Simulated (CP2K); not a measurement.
**TaCuN2 under changes of volume**

One of the cells (12.377 Å³/atom); the others are scaled copies at fixed shape and fractional positions:

```
Ta Cu N
1.0
     6.08812    0.00000    0.00000
     5.28045    3.03021    0.00000
     5.28045    1.40746    2.68351
Ta Cu N
1 1 2
Direct
  0.50000 0.50000 0.50000
  0.00000 0.00000 0.00000
  0.88100 0.88100 0.88100
  0.11900 0.11900 0.11900
```

* Program: CP2K 2026.2
* Functional: PBEsol
* Potentials or basis: POTENTIAL_UZH Ta GTH-PBE-q13, Cu GTH-PBE-q11, N GTH-PBE-q5; TZVP-MOLOPT-PBE-GTH basis
* Density cutoff: 6123 eV
* k mesh: 10 × 10 × 10
* Occupations: fermi-dirac, width 0.05 eV
* Spin: no spin polarisation

```csv
volume (Å³/atom),energy over the lowest point (meV/atom),pressure (GPa),gap on the mesh (eV),largest force (eV/Å)
11.634,?,?,?,?
11.881,98.07,26.4,1.07,6.899
12.129,62.13,20.3,1.07,6.458
12.377,35.14,14.8,1.07,6.041
12.624,16.28,9.7,1.06,5.646
12.872,4.79,5.2,1.06,5.273
13.119,0.00,1.1,1.05,4.920
```

Question: What does the run at 11.634 Å³/atom give?

Answer: Energy over the lowest point 143.87 meV/atom; pressure 33.1 GPa; gap on the mesh 1.07 eV; largest force 7.366 eV/Å.

Worked out: A Birch-Murnaghan fit of order 3 (a polynomial in V^(-2/3)) to the other rows has its minimum at 13.19 Å³/atom, just outside them, with B0 = V·E''(V) = 206 GPa and B' = 3.9 at fixed shape and positions, which overstates the stiffness. It gives 143.62 meV/atom at 11.634 Å³/atom, against the run's 143.87, and -dE/dV = 32.9 GPa, against 33.1. A straight line through the other rows of the gap, of slope -0.201 eV per unit of ln V, extrapolates to 1.08 eV, against the run's 1.07.

Energies are extrapolated to zero smearing.

Caveats: the potentials were made for another functional, which shifts forces and pressure; spin-orbit coupling is left out, which moves the levels of the heavy elements; the basis of atomic orbitals isn't converged, which shifts pressures, moduli and gaps.

A mesh can miss the band edges.

Time and hardware: 7 timed runs behind this (PBEsol single point; inputs of 4 atoms) took 2.9 to 5.1 min of wall time each (median 4.6 min), on 4 MPI ranks of Arm Neoverse N1. Launch command: `OMP_NUM_THREADS=1 mpirun -n 4 cp2k.psmp -i tacun2_eos.inp -o tacun2_eos.out`. The hosts were shared, so the times are rough.
